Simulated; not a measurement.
Level of theory: DFT PBE, scalar-relativistic, plane waves, PAW. All cells share a 420 eV cutoff and Γ-centred k meshes spaced at most about 0.3 Å⁻¹ (about 0.25 or finer for metals, 2π included). No spin polarisation.

All energies are static (0 K, no zero-point motion).

Two forms of ZnAs2 were relaxed alike.

A.

```cif
data_structure
_symmetry_space_group_name_H-M 'P4/mmm'
_symmetry_Int_Tables_number 123
_cell_length_a 3.9880
_cell_length_b 3.9880
_cell_length_c 3.8334
_cell_angle_alpha 90.000
_cell_angle_beta 90.000
_cell_angle_gamma 90.000
_cell_volume 60.97
loop_
_atom_site_label
_atom_site_type_symbol
_atom_site_symmetry_multiplicity
_atom_site_Wyckoff_symbol
_atom_site_fract_x
_atom_site_fract_y
_atom_site_fract_z
_atom_site_occupancy
Zn1 Zn 1 d 0.50000 0.50000 0.50000 1
As1 As 2 f 0.00000 0.50000 0.00000 1
```

B.

```cif
data_structure
_symmetry_space_group_name_H-M 'P2_1/c'
_symmetry_Int_Tables_number 14
_cell_length_a 9.3885
_cell_length_b 7.7851
_cell_length_c 8.1300
_cell_angle_alpha 90.000
_cell_angle_beta 102.524
_cell_angle_gamma 90.000
_cell_volume 580.09
loop_
_atom_site_label
_atom_site_type_symbol
_atom_site_symmetry_multiplicity
_atom_site_Wyckoff_symbol
_atom_site_fract_x
_atom_site_fract_y
_atom_site_fract_z
_atom_site_occupancy
Zn1 Zn 4 e 0.08049 0.74903 0.39432 1
Zn2 Zn 4 e 0.38855 0.10038 0.22318 1
As1 As 4 e 0.38502 0.42408 0.21961 1
As2 As 4 e 0.23794 0.01227 0.43308 1
As3 As 4 e 0.24331 0.49179 0.43643 1
As4 As 4 e 0.06739 0.25536 0.39251 1
```

Question: Which would you expect to be lower, and how large is the difference?

Answer: B is lower, by 0.36 eV/atom. A has space group P4/mmm (No. 123), 20.3 Å³/atom and no gap on its mesh; B has space group P2_1/c (No. 14), 24.2 Å³/atom and a gap of 0.23 eV. Counting As atoms around Zn (those within 1.25 times the shortest such distance or 1.15 times the sum of covalent radii), A has Zn 8 and B has Zn 4. B holds As–As chains (shortest 2.45 Å); in A the shortest As–As distance is 2.82 Å, near bonding range too. The lower one is the more open, so pressure narrows the difference. Origin: A, invented; B, reached from a Materials Project cell.

Kohn–Sham gaps at this level usually fall short of measured ones. Cells relaxed within their symmetry can be saddle points.
